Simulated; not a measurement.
Crystal: Cr2C.

```
Cr C
1.0
     2.81554    0.00000    0.00000
    -1.40777    2.43833    0.00000
     0.00000    0.00000    4.23092
Cr C
2 1
Direct
  0.33333 0.66667 0.75329
  0.66667 0.33333 0.24671
  0.00000 0.00000 0.50000
```

The cell comes from a database or a generator and needn't be the stable form of this composition.

Alike in all runs: program unnamed; functional PBEsol; potentials or basis built-in PAW; cutoff 420 eV (not typed: the program's choice for these potentials); k mesh 9 × 9 × 5; occupations fermi-dirac, width 0.05 eV.

Problem. Only the start or the spin constraint differs. Which run ends lowest in energy?
A. collinear spin, ferromagnetic start of up to 2.25 μB; fixed moment 4.5
B. collinear spin, program default start; fixed moment 0
C. collinear spin, ferromagnetic start of up to 3 μB; fixed moment 6
D. collinear spin, ferromagnetic start of up to 0.75 μB; fixed moment 1.5
E. collinear spin, ferromagnetic start of up to 1.5 μB; fixed moment 3
F. collinear spin, ferromagnetic start of up to 3.75 μB; fixed moment 7.5

Solution. B.

```csv
start,free energy over the lowest (meV/atom),net moment (μB),site or absolute moments (μB),gap
"collinear spin, program default start; fixed moment 0",0.0,0.00,-,-
"collinear spin, ferromagnetic start of up to 0.75 μB; fixed moment 1.5",80.8,1.50,Cr +0.64; C -0.04,-
"collinear spin, ferromagnetic start of up to 4.5 μB; fixed moment 9",2850.2,9.00,Cr +2.94; C +0.37,-
"collinear spin, ferromagnetic start of up to 2.25 μB; fixed moment 4.5",616.6,4.50,Cr +1.77; C -0.08,-
"collinear spin, ferromagnetic start of up to 6 μB; fixed moment 12",6473.7,12.00,Cr +3.41; C +1.42,-
"collinear spin, ferromagnetic start of up to 3.75 μB; fixed moment 7.5",1682.5,7.50,Cr +2.64; C -0.02,-
"collinear spin, ferromagnetic start of up to 1.5 μB; fixed moment 3",300.4,3.00,Cr +1.23; C -0.07,-
"collinear spin, ferromagnetic start of up to 3 μB; fixed moment 6",1068.8,6.00,Cr +2.25; C -0.08,-
```

All polarised runs hold their moment fixed, so the table maps the energy against it. A still lower state may exist.

Caveats: the total moment is fixed, so each spin has its own Fermi level; forces of over 1 eV/Å show positions far from the minimum, so gaps and moduli don't describe the material at rest (some runs).

Timing: 8 timed runs behind this (PBEsol single point; inputs of 3 atoms) needed 0.98 to 2.5 s of wall time each (median 1.8 s), on 2 threads of AMD EPYC 7R13 (Zen 3). Launch command: `dft run input.yaml --threads 2 --pin off --max-ram 5632MiB --backend cpu --events-out ev --progress --plain --runs-dir out`. The hosts were shared, so the times are rough. The program was a development build.
